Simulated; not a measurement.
# CaNi2As2 (I4/mmm): single point with PBE

Aim: the single point of CaNi2As2 with PBE.

All numbers are computed with an electronic-structure code; they aren't measurements. Logs are shortened: lines on timing, memory, paths and dates and some standing lists are left out, and cuts for length are marked.

### 1 The crystal as given

Symmetry: I4/mmm, No. 139, tetragonal system. The conventional cell has a = 4.057 Å, b = 4.057 Å, c = 9.946 Å, α = 90.00°, β = 90.00°, γ = 90.00°. Around As (site symmetry 4mm) lie 4 Ni at 2.34 Å and 1 As at 2.63 Å. Around Ni (site symmetry -4m2) lie 4 As at 2.34 Å. Ca (site symmetry 4/mmm) has 8 As at 3.16 Å and 8 Ni at 3.21 Å as nearest neighbours.

The cell is a database's computed one.

### 2 Single point, PBE, collinear spin, ferromagnetic start

input.yaml reads:

```yaml
crystal:
  lattice:
    - [-2.0284436171, 2.0284436171, 4.9731186987]
    - [2.0284436171, -2.0284436171, 4.9731186987]
    - [2.0284436171, 2.0284436171, -4.9731186987]
  atoms:
    - { symbol: As, position: [0.6321982, 0.6321982, 0.0] }
    - { symbol: As, position: [0.3678018, 0.3678018, 0.0] }
    - { symbol: Ni, position: [0.25, 0.75, 0.5], spin: 2.5 }
    - { symbol: Ni, position: [0.75, 0.25, 0.5], spin: 2.5 }
    - { symbol: Ca, position: [0.0, 0.0, 0.0] }
hamiltonian:
  xc: pbe
  pseudopotentials: { kind: paw }
magnetization:
  spin_polarized: true
kpoints:
  mp_grid: { grid: [9, 9, 9] }
scf:
  occupations: { method: fermi_dirac, width: 0.05 }
output:
  forces: true
  stress: true
  eigenvalues: true
```

Potentials or basis: built-in PAW.

Command:

```bash
> dft run input.yaml --threads 2 --pin off --max-ram 5120MiB --backend cpu --events-out ev --progress --plain --runs-dir out
```

Log:

```text
Warning: where an SCF of this run starts from atoms to list the orders of its open shells, Ni (sites 2, 3, from 0) starts with 2.00 μB on its 3d shell, in the place of the 2.50 μB that the deck gives it: its open shells can hold no more by Hund's first rule. To start from spheres of the given moment, type scf.initial_density.shell_occupations: []
Warning: RAYON_NUM_THREADS=2 ignored (pool sized by the plan → 2); use --threads N
basis.fft_grid_basis auto: the FFT boxes are laid along the combinations [[1, 0, 1], [0, 1, 1], [0, 0, 1]] of the cell's own vectors, 4.057, 4.057 and 5.741 Å long. The dense box has 30×30×40 points. Along the cell's own vectors, as sized, it would have 40×40×40, 1.78 times as many. Of the 16 symmetry operations that the crystal satisfies within crystal.symmetry.tolerance (time reversal apart; of a slab, those that keep its plane) the dense box along the cell's own vectors carries 16, and the one as laid loses 12 of those. basis.fft_grid_basis: typed keeps the cell's own vectors: state it where this run's energies or levels are differenced outside the engine with another run's, or held beside a run that keeps those vectors.
Engine: dft, x86_64-unknown-linux-gnu
Pseudopotentials: kind: paw
Pseudopotential: As, paw, valence charge 15, recommended cutoff 420 eV (normal), As.paw
Pseudopotential: Ni, paw, valence charge 18, recommended cutoff 420 eV (normal), Ni.paw
Pseudopotential: Ca, paw, valence charge 10, recommended cutoff 420 eV (normal), Ca.paw
Functional definition: PBE
  parameter kappa = 0.804
  parameter beta = 0.06672455060314922
  exchange = pbe_x(kappa = kappa, mu = beta*pi^2/3)
  correlation = pbe_c(beta = beta)
Crystal: 5 atoms, lattice volume = 81.849 Å³
Basis set: ecut = 420 eV, 1621 PW (Γ), FFT grids on a1+a3, a2+a3, a3, exchange–correlation on 60×60×80 points (8 copies of the dense FFT grid, shifted against one another)
Bands: 49, of which v1, the nominal top of the filled ones, is band 38 counted from 1 (37 counted from 0)
Symmetry: 16 space group operations
Space group: I4/mmm (ITA 139), of the structure as read, at distance tolerance 4.3e-5 Å
Magnetic group: BNS 139.531 (UNI 1191), of the structure as read, at distance tolerance 4.3e-5 Å
k-points: 75 of 729
Non-local potential: As, projectors of the file, l = 0: 2, l = 1: 2, l = 2: 3, l = 3: 1
Non-local potential: Ni, projectors of the file, l = 0: 3, l = 1: 2, l = 2: 3, l = 3: 1
Non-local potential: Ca, projectors of the file, l = 0: 3, l = 1: 2, l = 2: 2
PAW form: soft (Blöchl's): semilocal exchange-correlation on the pseudo side does not see the compensation charge
PAW one-centre angular grid: As, 590 points (default); XC on 64 Gauss nodes
PAW one-centre angular grid: Ni, 590 points (default); XC on 64 Gauss nodes
PAW one-centre angular grid: Ca, 110 points (default); XC on 64 Gauss nodes
Initial density: superposition of atomic densities (chi_scale 0.1, normalization cell, long waves kept (reshape's long-wave potential 0.00 eV rms))
Starting moments: Σ|m| = 5 μB on 2 of 5 sites
Initial wavefunctions: pseudopotential atomic-orbital guess
Functional: x = pbe(κ = 0.804, μ = 0.2195149727645171), c = pbe(β = 0.06672455060314922)
SCF iter   1: F=—  HF=-23211.963352 eV  |F-HF|=—  |Δ(HF+E_count)|=         —  Δρ=1.40e-1 (↑1.40e-1 ↓4.92e-2)  dr2=9.90e0  dr2_m=6.07e0  M=1.292 μB ∫|m|=1.537 μB  β_m=0.30  ethr=3.10e-3  ⟨swp⟩=9.5  Hψ=32704  notcnv=0  defer=1
Mixer restart at iter 1: flushing history
preconditioner: auto → Kerker (q_TF=auto, 2.695 Å⁻¹)  [metal: Δε(μ)=0.001 eV  Ē_g=10.317 eV  σ=0.050 eV  W_gap=0.00  n_scr=32 (ndim 8)  ℏωp=25.3 eV  f_vac=0.000  D(μ)=6.16/eV (n_scr^D=76)]
spin=Collinear: Kerker preconditioning applied to the charge; magnetization (m = ρ↑ − ρ↓) channel mixes plain (no charge-response kernel on spin).
SCF iter   2: F=—  HF=-23209.161550 eV  |F-HF|=—  |Δ(HF+E_count)|=    2.80e0  Δρ=1.09e-1 (↑7.61e-2 ↓1.09e-1)  dr2=1.57e0  dr2_m=6.23e0  M=0.619 μB ∫|m|=0.795 μB  β_m=0.53  ethr=3.10e-3  ⟨swp⟩=3.0  Hψ=13785  notcnv=0  defer=324
SCF iter   3: F=—  HF=-23210.729086 eV  |F-HF|=—  |Δ(HF+E_count)|=    1.57e0  Δρ=6.85e-2 (↑5.30e-2 ↓6.85e-2)  dr2=5.09e-1  dr2_m=2.72e0  M=0.283 μB ∫|m|=0.428 μB  β_m=0.68  ethr=2.06e-3  ⟨swp⟩=2.9  Hψ=12871  notcnv=0  defer=318
SCF iter   4: F=—  HF=-23212.224648 eV  |F-HF|=—  |Δ(HF+E_count)|=    1.50e0  Δρ=2.93e-2 (↑2.60e-2 ↓2.93e-2)  dr2=2.15e0  dr2_m=2.33e-3  M=0.002 μB ∫|m|=0.036 μB  β_m=0.66  ethr=6.70e-4  ⟨swp⟩=3.0  Hψ=11925  notcnv=0  defer=316
SCF iter   5: F=—  HF=-23211.917948 eV  |F-HF|=—  |Δ(HF+E_count)|=   3.07e-1  Δρ=1.07e-2 (↑4.38e-3 ↓1.07e-2)  dr2=1.11e-1  dr2_m=3.73e-2  M=0.019 μB ∫|m|=0.052 μB  β_m=0.67  ethr=6.70e-4  ⟨swp⟩=3.3  Hψ=13260  notcnv=0  defer=341
SCF iter   6: F=—  HF=-23211.900257 eV  |F-HF|=—  |Δ(HF+E_count)|=   1.77e-2  Δρ=4.91e-3 (↑4.91e-3 ↓1.66e-3)  dr2=1.57e-2  dr2_m=4.24e-3  M=0.007 μB ∫|m|=0.020 μB  β_m=0.83  ethr=1.46e-4  ⟨swp⟩=2.0  Hψ=10481  notcnv=0  defer=348
SCF iter   7: F=—  HF=-23211.902997 eV  |F-HF|=—  |Δ(HF+E_count)|=   2.74e-3  Δρ=2.20e-3 (↑6.38e-4 ↓2.20e-3)  dr2=4.60e-3  dr2_m=6.86e-4  M=-0.003 μB ∫|m|=0.005 μB  β_m=0.73  ethr=2.07e-5  ⟨swp⟩=2.0  Hψ=13770  notcnv=0  defer=329
SCF iter   8: F=—  HF=-23211.902588 eV  |F-HF|=—  |Δ(HF+E_count)|=   4.10e-4  Δρ=6.15e-4 (↑6.15e-4 ↓2.93e-4)  dr2=4.70e-4  dr2_m=5.92e-5  M=-0.001 μB ∫|m|=0.001 μB  β_m=0.87  ethr=6.05e-6  ⟨swp⟩=2.0  Hψ=12635  notcnv=0  defer=329
SCF iter   9: F=—  HF=-23211.902605 eV  |F-HF|=—  |Δ(HF+E_count)|=   1.74e-5  Δρ=3.44e-4 (↑2.10e-4 ↓3.44e-4)  dr2=2.19e-4  dr2_m=3.84e-6  M=0.000 μB ∫|m|=0.001 μB  β_m=0.93  ethr=6.19e-7  ⟨swp⟩=1.2  Hψ=7385  notcnv=0  defer=329
SCF iter  10: F=—  HF=-23211.902590 eV  |F-HF|=—  |Δ(HF+E_count)|=   1.53e-5  Δρ=6.66e-5 (↑5.29e-5 ↓6.66e-5)  dr2=1.19e-5  dr2_m=5.61e-8  M=-0.000 μB ∫|m|=0.000 μB  β_m=0.97  ethr=2.89e-7  ⟨swp⟩=2.0  Hψ=8771  notcnv=0  defer=329
SCF iter  11: F=—  HF=-23211.902586 eV  |F-HF|=—  |Δ(HF+E_count)|=   3.45e-6  Δρ=8.39e-6 (↑8.39e-6 ↓8.31e-6)  dr2=4.16e-7  dr2_m=5.39e-10  M=-0.000 μB ∫|m|=0.000 μB  β_m=0.98  ethr=1.56e-8  ⟨swp⟩=2.0  Hψ=9229  notcnv=0  defer=329
SCF iter  12: F=—  HF=-23211.902586 eV  |F-HF|=—  |Δ(HF+E_count)|=   1.18e-8  Δρ=7.19e-6 (↑7.09e-6 ↓7.19e-6)  dr2=1.66e-7  dr2_m=7.31e-12  M=-0.000 μB ∫|m|=0.000 μB  β_m=0.99  ethr=5.48e-10  ⟨swp⟩=2.0  Hψ=9830  notcnv=0  defer=329
SCF iter  13: F=—  HF=-23211.902586 eV  |F-HF|=—  |Δ(HF+E_count)|=   3.40e-9  Δρ=4.22e-6 (↑4.02e-6 ↓4.22e-6)  dr2=4.07e-8  dr2_m=9.97e-12  M=-0.000 μB ∫|m|=0.000 μB  β_m=0.95  ethr=2.18e-10  ⟨swp⟩=2.0  Hψ=9383  notcnv=0  defer=329
SCF iter  14: F=-23211.902586 eV  HF=-23211.902586 eV  |F-HF|=1.06e-9  |Δ(HF+E_count)|=   2.37e-9  Δρ=6.56e-7 (↑6.34e-7 ↓6.56e-7)  dr2=1.58e-9  dr2_m=6.47e-13  M=-0.000 μB ∫|m|=0.000 μB  ethr=5.36e-11  ⟨swp⟩=8.1  Hψ=27256  notcnv=0
SCF 1 converged in 14 iterations: F = -23211.902586 eV  dr2 = 1.58e-9
WARN: the starting moments were not kept: the SCF closed with an absolute magnetisation of 4.8e-7 μB, where they sum to 5 μB in size (2 sites). That is at most 0.1 of that sum. Measured as dr2_m measures the in/out step, that magnetisation stands 7.8e-14 eV from none, at or under the dr2_threshold of 1.0e-7 eV: it is no larger than a step whose dr2_m would equal this threshold. The system may hold no moment; this SCF shows only that its start led to no more than that. To try another start: raise the starting moments (crystal.atoms[].spin, magnetization.per_species, magnetization.initial_magnetization, or on a non-collinear deck that types none of these the spinor_matrix: blocks that start its atoms; where the total moment is fixed, keep their sum and leave initial_magnetization as it is; typed ones take the place of any that the run laid by itself, positive ones on a crystal's lanthanoids without a Hubbard term where scf.initial_density.shell_occupations: [] is typed) or, if the notice of its spin-set hold's release reads "site moments contracting" or "site moments show no strong build", lengthen the hold (scf.mixing.spin_hold: { on: { confirm: 4 } }). Each may lead to a state that holds a moment. A second SCF, from the converged charge density, with the starting moments and any scf.initial_density.shell_occupations laid on it anew, would have followed, and was not run: the deck does not ask for one (magnetization.retry_lost_moments is false, the default). To let it run, set magnetization.retry_lost_moments: true and run the deck again, where that key's refused combinations let it; where memory then withholds it, that run's warning says so.
SCF converged after 14 iterations
Magnetization: -0.0000 μB (38.0000 up, 38.0000 down)
Absolute magnetization: 0.0000 μB (∫|ρ↑−ρ↓|, with the PAW one-centre terms)
Spin contamination: 0.0000 ħ² per cell (⟨S²⟩ above its minimum at these occupations)
Per-site moments (μB) at R_I (Å): [(2.4833440373447465e-8, 0.9662920110817868), (2.483343990806208e-8, 0.9662920110817869), (-5.504159473082435e-8, 0.9662920110817868), (-5.5041594855011945e-8, 0.9662920110817868), (-1.697916854101536e-8, 1.3017014105806157)]
Free energy (F): -23211.902586 eV
Harris-Foulkes:  -23211.902586 eV  (|F-HF|=1.06e-9)
Internal energy: -23211.883465 eV  (E = F + TS)
E sigma→0 (E₀):  -23211.893025 eV
Entropy (-TS):   -0.019122 eV (-3.824 meV/atom)
Fermi energy:    13.615530 eV
--- Per-component energies (eV) ---
  E_band       = -1195.433651
  E_kinetic    = 1059.046173
  E_local      = -13108.823455  (includes V_loc(G=0)·N_el)
  E_nonlocal   = 5.934642
  E_hartree    = 6036.856819
  E_xc         = -467.839047
  E_vxc        = -552.130796  (∫ρ·V_xc dr)
  E_paw        = -7800.515340  (= ΣΔE_a)
  E_vpaw       = -673.179453  (= ΣTr[D̂ρ^β])
  E_aug_tail   = 0.001027  (compensation charges beyond the density's cutoff)
  E_ewald      = -8936.544283
  E_smearing   = -0.019122  (= −TS)
  E_closure    = 0.000000  (closes the sum)
  Σ components = -23211.902586   (vs F -23211.902586, Δ=0.00e0)
--- Forces (eV/Å), atoms counted from 1 ---
  atom   1  As     0.00000000    -0.00000000    -0.21272000
  atom   2  As     0.00000000     0.00000000     0.21272000
  atom   3  Ni    -0.00000000    -0.00000000     0.00000000
  atom   4  Ni     0.00000000     0.00000000     0.00000000
  atom   5  Ca    -0.00000000     0.00000000     0.00000000
  max |Σ_I F_I| component: 9.54e-18 eV/Å
--- Stress (GPa, compression-positive) ---
        3.061263       0.000000      -0.000000
        0.000000       3.061263      -0.000000
        0.000000      -0.000000       2.256429
  P = ⅓ Tr σ = 2.7930 GPa (27.930 kbar)
--- Band table (eV; the first three rows and the last of 150) ---
  k-point 0 ↑: bands = ["-89.5479", "-89.5447", "-49.9905", "-49.9862", "-49.9730", "-49.9730", "-49.9508", "-49.9508", "-27.2506", "-22.4023", "-22.3656", "-22.3656", "-22.3472", "-22.3472", "-22.3405", "-22.2928", "-22.2921", "-22.2833", "-22.2790", "-8.2954", "-8.2954", "-8.2850", "0.1096", "3.1895", "7.2092", "9.6553", "9.6553", "10.3261", "10.3898", "10.3898", "10.7442", "11.9050", "11.9642", "12.2035", "12.3356", "12.3356", "12.7778", "14.2503", "14.4759", "14.4759", "16.1811", "16.7583", "16.9401", "17.3282", "18.0889", "18.7323", "18.7323", "19.8808", "22.0698"]
  k-point 1 ↑: bands = ["-89.5477", "-89.5449", "-49.9903", "-49.9865", "-49.9733", "-49.9702", "-49.9537", "-49.9506", "-27.2498", "-22.4023", "-22.3660", "-22.3657", "-22.3474", "-22.3471", "-22.3404", "-22.2927", "-22.2919", "-22.2832", "-22.2792", "-8.3058", "-8.3022", "-8.2829", "0.2610", "3.1607", "7.3301", "9.3340", "9.6458", "9.9503", "10.4100", "10.4478", "10.8243", "11.8655", "11.9468", "12.1052", "12.1263", "12.2383", "12.9395", "13.4652", "13.9410", "15.6109", "16.7090", "16.7463", "17.7691", "17.8720", "18.2107", "18.6514", "18.7528", "19.8274", "20.3635"]
  k-point 2 ↑: bands = ["-89.5472", "-89.5454", "-49.9896", "-49.9871", "-49.9740", "-49.9630", "-49.9611", "-49.9500", "-27.2477", "-22.4023", "-22.3670", "-22.3659", "-22.3479", "-22.3467", "-22.3401", "-22.2924", "-22.2911", "-22.2829", "-22.2796", "-8.3280", "-8.3194", "-8.2777", "0.6502", "3.1005", "7.4864", "8.9136", "9.0531", "9.6177", "10.5239", "10.6493", "10.9581", "11.7737", "11.8135", "11.9147", "11.9700", "12.0406", "12.8865", "13.0189", "13.4516", "16.9348", "17.0121", "17.0158", "17.2178", "17.9369", "18.1177", "18.6811", "19.8743", "20.2567", "20.9343"]
  k-point 74 ↓: bands = ["-89.5478", "-89.5448", "-49.9904", "-49.9863", "-49.9724", "-49.9723", "-49.9515", "-49.9515", "-27.2500", "-22.4031", "-22.3676", "-22.3675", "-22.3455", "-22.3454", "-22.3396", "-22.2941", "-22.2906", "-22.2812", "-22.2811", "-8.3054", "-8.2955", "-8.2946", "1.2532", "1.4177", "8.2919", "9.6431", "9.8189", "9.8683", "9.9456", "10.6339", "10.7999", "11.5539", "12.1533", "12.1739", "12.2980", "12.8768", "13.7463", "14.1758", "14.8337", "15.6294", "15.7892", "15.9438", "17.0194", "17.1017", "17.5991", "17.8137", "19.1981", "19.6740", "19.8205"]
```

Wall time 43 s (2 threads of Intel Xeon at 2.70GHz, shared host); peak memory 0.73 GiB.

Results:

```
Free energy            : -23211.9026 eV
Pressure               : 2.8 GPa
Largest force          : 0.213 eV/Å
Band gap on the k mesh : none (metal or under the smearing width)
Net moment             : 0.00 μB per cell
Absolute moment        : 0.00 μB per cell
```

Forces in eV/Å, atoms in the order of the input:
```
As   0.000  0.000 -0.213
As   0.000  0.000  0.213
Ni   0.000  0.000  0.000
Ni   0.000  0.000  0.000
Ca   0.000  0.000  0.000
```

Levels at points of the mesh, in eV from the Fermi level:
Spin up:
```csv
k point,band 35,band 36,band 37,band 38,band 39,band 40,band 41,band 42
"(0.00, 0.00, 0.00)",-1.28,-1.28,-0.84,0.63,0.86,0.86,2.57,3.14
```
Spin down:
```
           k point  band 34  band 35  band 36  band 37  band 38  band 39  band 40  band 41  band 42  band 43
(0.00, 0.00, 0.00)    -1.41    -1.28    -1.28    -0.84     0.63     0.86     0.86     2.57     3.14     3.32
```

Caveat: the starting moments collapsed, and a magnetic state may lie lower; the starting moments weren't kept.
